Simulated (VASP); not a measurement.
Runs of VASP 6.6.1 on LaTe. Symmetry: Fm-3m, No. 225, cubic system. Conventional cell: a = 6.436 Å, b = 6.436 Å, c = 6.436 Å, α = 90.00°, β = 90.00°, γ = 90.00°. La (site symmetry m-3m) has 6 Te at 3.22 Å as nearest neighbours. Around Te (site symmetry m-3m) lie 6 La at 3.22 Å. 

```csv
level,spin,k mesh,pressure (GPa)
SCAN,off,7 × 7 × 7,1.3
rSCAN,off,7 × 7 × 7,1.6
SCAN,"SOC, no magnetisation",5 × 5 × 5,(a)
r2SCAN,off,7 × 7 × 7,1.6
```

Alike in all rows: task band structure; potentials or basis VASP PAW PBE potentials, release 64 (La, Te); cell as given; cutoff (eV) 520; smearing fermi-dirac 0.05 eV.

Task: Estimate the missing entries.

Result: (a) 1.2.

Caveats: the PAW data sets were made with another functional, which shifts forces and pressure a little.

Runs at the PBE level aren't shown here.

Timing: 4 timed runs behind this (inputs of 2 atoms) needed 12 to 49 min of wall time each, on one MPI rank of AMD EPYC 7R13 (Zen 3). The hosts were shared, so the times are rough.
